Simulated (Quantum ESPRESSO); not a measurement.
# NbRu (P4/mmm) in Quantum ESPRESSO: further runs

Aim: see how the results for NbRu move with the level of theory and the settings. Levels: PBEsol, LDA. Tasks: band structure, single point, equation of state.

Program: Quantum ESPRESSO 7.5. These are calculated values, not measurements. Logs are shortened: lines on timing, memory, paths and dates and some standing lists are left out, and cuts for length are marked.

### 1 The crystal as given

It takes space group P4/mmm (No. 123, tetragonal). The conventional cell has a = 3.000 Å, b = 3.000 Å, c = 3.380 Å, α = 90.00°, β = 90.00°, γ = 90.00°. Around Ru (site symmetry 4/mmm) lie 8 Nb at 2.71 Å and 4 Ru at 3.00 Å. Around Nb (site symmetry 4/mmm) lie 8 Ru at 2.71 Å and 4 Nb at 3.00 Å.

### 2 Band structure, PBEsol

pw.in reads:

```
&CONTROL
  calculation = 'scf'
  prefix = 'pwscf'
  outdir = './tmp'
  pseudo_dir = './pseudo'
  tprnfor = .true.
  tstress = .true.
  disk_io = 'low'
/
&SYSTEM
  ibrav = 0
  celldm(1) = 8
  nat = 2
  ntyp = 2
  ecutwfc = 45
  ecutrho = 360
  nbnd = 22
  occupations = 'smearing'
  smearing = 'fd'
  degauss = 0.00367493
/
&ELECTRONS
  conv_thr = 4d-10
  electron_maxstep = 120
  mixing_beta = 0.5
/
ATOMIC_SPECIES
Ru   101.0700 ru_pbesol_v1.2.uspp.F.UPF
Nb    92.9064 nb_pbesol_v1.uspp.F.UPF
CELL_PARAMETERS alat
  0.7086472967347   0.0000000000000   0.0000000000000
  0.0000000000000   0.7086472967347   0.0000000000000
  0.0000000000000   0.0000000000000   0.7984092876544
ATOMIC_POSITIONS crystal
Ru     0.5000000000    0.5000000000    0.5000000000
Nb     0.0000000000    0.0000000000    0.0000000000
K_POINTS automatic
9 9 8 0 0 0
```

bands.in reads:

```
&CONTROL
  calculation = 'bands'
  prefix = 'pwscf'
  outdir = './tmp'
  pseudo_dir = './pseudo'
  disk_io = 'low'
  verbosity = 'high'
/
&SYSTEM
  ibrav = 0
  celldm(1) = 8
  nat = 2
  ntyp = 2
  ecutwfc = 45
  ecutrho = 360
  nbnd = 22
  occupations = 'smearing'
  smearing = 'fd'
  degauss = 0.00367493
/
&ELECTRONS
  conv_thr = 1d-08
  electron_maxstep = 120
  mixing_beta = 0.5
  diago_full_acc = .true.
  startingwfc = 'random'
/
ATOMIC_SPECIES
Ru   101.0700 ru_pbesol_v1.2.uspp.F.UPF
Nb    92.9064 nb_pbesol_v1.uspp.F.UPF
CELL_PARAMETERS alat
  0.7086472967347   0.0000000000000   0.0000000000000
  0.0000000000000   0.7086472967347   0.0000000000000
  0.0000000000000   0.0000000000000   0.7984092876544
ATOMIC_POSITIONS crystal
Ru     0.5000000000    0.5000000000    0.5000000000
Nb     0.0000000000    0.0000000000    0.0000000000
K_POINTS crystal
60
 0.0000000000  0.0000000000  0.0000000000 1
 0.0000000000  0.1000000000  0.0000000000 1
 0.0000000000  0.2000000000  0.0000000000 1
 0.0000000000  0.3000000000  0.0000000000 1
 0.0000000000  0.4000000000  0.0000000000 1
 0.0000000000  0.5000000000  0.0000000000 1
 0.1000000000  0.5000000000  0.0000000000 1
 0.2000000000  0.5000000000  0.0000000000 1
 0.3000000000  0.5000000000  0.0000000000 1
 0.4000000000  0.5000000000  0.0000000000 1
 0.5000000000  0.5000000000  0.0000000000 1
 0.4375000000  0.4375000000  0.0000000000 1
 0.3750000000  0.3750000000  0.0000000000 1
 0.3125000000  0.3125000000  0.0000000000 1
 0.2500000000  0.2500000000  0.0000000000 1
 0.1875000000  0.1875000000  0.0000000000 1
 0.1250000000  0.1250000000  0.0000000000 1
 0.0625000000  0.0625000000  0.0000000000 1
 0.0000000000  0.0000000000  0.0000000000 1
 0.0000000000  0.0000000000  0.1000000000 1
 0.0000000000  0.0000000000  0.2000000000 1
 0.0000000000  0.0000000000  0.3000000000 1
 0.0000000000  0.0000000000  0.4000000000 1
 0.0000000000  0.0000000000  0.5000000000 1
 0.0000000000  0.0833333333  0.5000000000 1
 0.0000000000  0.1666666667  0.5000000000 1
 0.0000000000  0.2500000000  0.5000000000 1
 0.0000000000  0.3333333333  0.5000000000 1
 0.0000000000  0.4166666667  0.5000000000 1
 0.0000000000  0.5000000000  0.5000000000 1
 0.0833333333  0.5000000000  0.5000000000 1
 0.1666666667  0.5000000000  0.5000000000 1
 0.2500000000  0.5000000000  0.5000000000 1
 0.3333333333  0.5000000000  0.5000000000 1
 0.4166666667  0.5000000000  0.5000000000 1
 0.5000000000  0.5000000000  0.5000000000 1
 0.4500000000  0.4500000000  0.5000000000 1
 0.4000000000  0.4000000000  0.5000000000 1
 0.3500000000  0.3500000000  0.5000000000 1
 0.3000000000  0.3000000000  0.5000000000 1
 0.2500000000  0.2500000000  0.5000000000 1
 0.2000000000  0.2000000000  0.5000000000 1
 0.1500000000  0.1500000000  0.5000000000 1
 0.1000000000  0.1000000000  0.5000000000 1
 0.0500000000  0.0500000000  0.5000000000 1
 0.0000000000  0.0000000000  0.5000000000 1
 0.0000000000  0.5000000000  0.0000000000 1
 0.0000000000  0.5000000000  0.0833333333 1
 0.0000000000  0.5000000000  0.1666666667 1
 0.0000000000  0.5000000000  0.2500000000 1
 0.0000000000  0.5000000000  0.3333333333 1
 0.0000000000  0.5000000000  0.4166666667 1
 0.0000000000  0.5000000000  0.5000000000 1
 0.5000000000  0.5000000000  0.0000000000 1
 0.5000000000  0.5000000000  0.0833333333 1
 0.5000000000  0.5000000000  0.1666666667 1
 0.5000000000  0.5000000000  0.2500000000 1
 0.5000000000  0.5000000000  0.3333333333 1
 0.5000000000  0.5000000000  0.4166666667 1
 0.5000000000  0.5000000000  0.5000000000 1
```

Potentials or basis: GBRV 1.5 PBEsol.

Launch:

```console
OMP_NUM_THREADS=1 mpirun -n 2 pw.x -nk 2 -in pw.in > pw.out
OMP_NUM_THREADS=1 mpirun -n 2 pw.x -nk 2 -in bands.in > bands.out
```

pw.out:

```text
This program is part of the open-source Quantum ESPRESSO suite
     for quantum simulation of materials; please cite
[... 13 lines left out ...]
     --------------------
     sticks:   dense  smooth     PW     G-vecs:    dense   smooth      PW
     Sum         933     465    145                23643     8347    1495

     Using Slab Decomposition

     bravais-lattice index     =            0
     lattice parameter (alat)  =       8.0000  a.u.
     unit-cell volume          =     205.2843 (a.u.)^3
     number of atoms/cell      =            2
     number of atomic types    =            2
     number of electrons       =        29.00
     number of Kohn-Sham states=           22
     kinetic-energy cutoff     =      45.0000  Ry
     charge density cutoff     =     360.0000  Ry
     scf convergence threshold =      4.0E-10
     mixing beta               =       0.5000
     number of iterations used =            8  plain     mixing
     Exchange-correlation= SLA  PW   PSX  PSC
                           (   1   4  10   8   0   0   0)

     celldm(1)=   8.000000  celldm(2)=   0.000000  celldm(3)=   0.000000
     celldm(4)=   0.000000  celldm(5)=   0.000000  celldm(6)=   0.000000

     crystal axes: (cart. coord. in units of alat)
               a(1) = (   0.708647   0.000000   0.000000 )
               a(2) = (   0.000000   0.708647   0.000000 )
               a(3) = (   0.000000   0.000000   0.798409 )

     reciprocal axes: (cart. coord. in units 2 pi/alat)
               b(1) = (  1.411139  0.000000  0.000000 )
               b(2) = (  0.000000  1.411139  0.000000 )
               b(3) = (  0.000000  0.000000  1.252490 )

     PseudoPot. # 1 for Ru read from file:
     ru_pbesol_v1.2.uspp.F.UPF
     Pseudo is Ultrasoft + core correction, Zval = 16.0
     Generated by new atomic code, or converted to UPF format
     Using radial grid of  967 points,  6 beta functions with:
                l(1) =   0
                l(2) =   0
                l(3) =   1
                l(4) =   1
                l(5) =   2
                l(6) =   2
     Q(r) pseudized with  8 coefficients,  rinner =    1.300   1.300   1.300
                                                       1.300   1.300

     PseudoPot. # 2 for Nb read from file:
     nb_pbesol_v1.uspp.F.UPF
     Pseudo is Ultrasoft + core correction, Zval = 13.0
     Generated by new atomic code, or converted to UPF format
     Using radial grid of  887 points,  6 beta functions with:
                l(1) =   0
                l(2) =   0
                l(3) =   1
                l(4) =   1
                l(5) =   2
                l(6) =   2
     Q(r) pseudized with  6 coefficients,  rinner =    1.000   1.000   1.000
                                                       1.000   1.000

     atomic species   valence    mass     pseudopotential
     Ru               16.00   101.07000     Ru( 1.00)
     Nb               13.00    92.90640     Nb( 1.00)

     16 Sym. Ops., with inversion, found

   Cartesian axes

     site n.     atom                  positions (alat units)
         1        Ru     tau(   1) = (   0.3543236   0.3543236   0.3992046  )
         2        Nb     tau(   2) = (   0.0000000   0.0000000   0.0000000  )

     number of k points=    75  Fermi-Dirac smearing, width (Ry)=  0.0037
                       cart. coord. in units 2pi/alat
        k(    1) = (   0.0000000   0.0000000   0.0000000), wk =   0.0030864
        k(    2) = (   0.0000000   0.0000000   0.1565613), wk =   0.0061728
        k(    3) = (   0.0000000   0.0000000   0.3131226), wk =   0.0061728
        k(    4) = (   0.0000000   0.0000000   0.4696839), wk =   0.0061728
        k(    5) = (   0.0000000   0.0000000  -0.6262452), wk =   0.0030864
        k(    6) = (   0.0000000   0.1567932   0.0000000), wk =   0.0123457
[... 67 lines left out ...]
        k(   74) = (   0.6271730   0.6271730   0.4696839), wk =   0.0246914
        k(   75) = (   0.6271730   0.6271730  -0.6262452), wk =   0.0123457

     Dense  grid:    23643 G-vectors     FFT dimensions: (  36,  36,  40)

     Smooth grid:     8347 G-vectors     FFT dimensions: (  25,  25,  27)

     Check: negative core charge=   -0.000001

     Initial potential from superposition of free atoms

     starting charge      27.9975, renormalised to      29.0000

     negative rho (up, down):  7.080E-02 0.000E+00
     Starting wfcs are   26 randomized atomic wfcs

     Self-consistent Calculation

     iteration #  1     ecut=    45.00 Ry     beta= 0.50
     Davidson diagonalization with overlap
     ethr =  1.00E-02,  avg # of iterations =  3.8

     negative rho (up, down):  6.990E-02 0.000E+00

     total energy              =    -312.06894917 Ry
     estimated scf accuracy    <       0.78687018 Ry

     iteration #  2     ecut=    45.00 Ry     beta= 0.50
     Davidson diagonalization with overlap
     ethr =  2.71E-03,  avg # of iterations =  2.0

     negative rho (up, down):  7.026E-02 0.000E+00

     total energy              =    -312.17945992 Ry
     estimated scf accuracy    <       0.03873598 Ry
[... 55 lines left out ...]
     iteration #  9     ecut=    45.00 Ry     beta= 0.50
     Davidson diagonalization with overlap
     ethr =  9.10E-11,  avg # of iterations =  1.0

     negative rho (up, down):  7.069E-02 0.000E+00

     total energy              =    -312.19899309 Ry
     estimated scf accuracy    <          1.5E-09 Ry

     iteration # 10     ecut=    45.00 Ry     beta= 0.50
     Davidson diagonalization with overlap
     ethr =  5.22E-12,  avg # of iterations =  2.2

     negative rho (up, down):  7.069E-02 0.000E+00

     End of self-consistent calculation

          k = 0.0000 0.0000 0.0000 (  1013 PWs)   bands (ev):

   -51.0322 -33.4156 -21.0953 -20.9787 -20.9787  -9.4091  -9.2125  -9.2125
    14.2427  15.8230  16.0954  19.4039  19.4039  20.4318  22.0236  23.4986
    25.6273  25.8351  25.8351  28.6929  31.8041  31.8041

          k = 0.0000 0.0000 0.1566 (  1013 PWs)   bands (ev):

   -51.0316 -33.4150 -21.0987 -20.9773 -20.9773  -9.4483  -9.2144  -9.2144
    14.5412  16.0439  16.2410  19.4656  19.4656  20.5147  21.6766  23.4459
    25.1779  25.1779  25.4575  27.9238  32.7849  32.7849

          k = 0.0000 0.0000 0.3131 (  1046 PWs)   bands (ev):

   -51.0304 -33.4134 -21.1070 -20.9738 -20.9738  -9.5420  -9.2191  -9.2191
    15.3657  16.6177  16.6654  19.6548  19.6548  20.7366  20.8068  23.1788
    23.9390  23.9390  25.0326  26.3610  34.9706  34.9706
[... 421 lines left out ...]
          k = 0.6272 0.6272 0.4697 (  1047 PWs)   bands (ev):

   -51.0003 -33.2855 -21.1414 -21.1405 -21.0934  -9.7614  -9.7594  -9.5011
    17.6006  17.8611  18.0558  18.3458  19.8654  19.9044  21.9325  22.4316
    24.8404  25.9555  30.3387  30.4374  31.3986  32.9109

          k = 0.6272 0.6272-0.6262 (  1054 PWs)   bands (ev):

   -50.9999 -33.2833 -21.1391 -21.1379 -21.1017  -9.7675  -9.7640  -9.5315
    18.0603  18.2053  18.6010  18.8977  19.1366  19.2065  21.4502  22.3993
    24.9139  25.9684  29.9466  31.3315  31.9925  32.5274

     the Fermi energy is    21.7724 ev

!    total energy              =    -312.19899309 Ry
     estimated scf accuracy    <          3.4E-11 Ry
     smearing contrib. (-TS)   =      -0.00185488 Ry
     internal energy E=F+TS    =    -312.19713821 Ry

     The total energy is F=E-TS. E is the sum of the following terms:
     one-electron contribution =     -52.31231273 Ry
     hartree contribution      =      45.19124457 Ry
     xc contribution           =     -44.16315020 Ry
     ewald contribution        =    -260.91291985 Ry

     convergence has been achieved in  10 iterations

     negative rho (up, down):  7.069E-02 0.000E+00

     Forces acting on atoms (cartesian axes, Ry/au):

     atom    1 type  1   force =     0.00000000    0.00000000    0.00000000
     atom    2 type  2   force =     0.00000000    0.00000000    0.00000000

     Total force =     0.000000     Total SCF correction =     0.000000

     Computing stress (Cartesian axis) and pressure

     negative rho (up, down):  7.069E-02 0.000E+00
          total   stress  (Ry/bohr**3)                   (kbar)     P=       40.51
   0.00032402   0.00000000   0.00000000           47.67        0.00        0.00
   0.00000000   0.00032402   0.00000000            0.00       47.67        0.00
   0.00000000   0.00000000   0.00017812            0.00        0.00       26.20

=------------------------------------------------------------------------------=
   JOB DONE.
=------------------------------------------------------------------------------=
```

It took 39 s on 2 MPI ranks of Arm Neoverse N1, shared host; peak memory 0.2 GiB.

What came out:

| Property | Result |
| --- | --- |
| Free energy | -4247.6837 eV |
| Pressure | 4.1 GPa |
| Band gap on the k mesh | none (metal or under the smearing width) |

Levels at the corners of the path, in eV from the Fermi level:
```tsv
point	band 12	band 13	band 14	band 15	band 16	band 17	band 18	band 19
Γ	-2.37	-2.37	-1.34	0.25	1.73	3.85	4.06	4.06
X	-2.52	-2.14	-1.84	-1.12	-0.93	0.25	1.98	2.15
M	-4.68	0.54	1.30	2.12	2.12	2.89	4.42	4.42
Γ	-2.37	-2.37	-1.34	0.25	1.73	3.85	4.06	4.06
Z	-2.66	-1.65	-1.65	-0.64	0.17	0.62	0.62	2.59
R	-3.41	-0.91	0.76	0.78	1.14	1.30	3.71	4.00
A	-3.16	-2.56	-2.56	-0.29	0.57	3.22	4.49	7.97
Z	-2.66	-1.65	-1.65	-0.64	0.17	0.62	0.62	2.59
X	-2.52	-2.14	-1.84	-1.12	-0.93	0.25	1.98	2.15
R	-3.41	-0.91	0.76	0.78	1.14	1.30	3.71	4.00
M	-4.68	0.54	1.30	2.12	2.12	2.89	4.42	4.42
A	-3.16	-2.56	-2.56	-0.29	0.57	3.22	4.49	7.97
```

(Continued in part 2 of 2.)
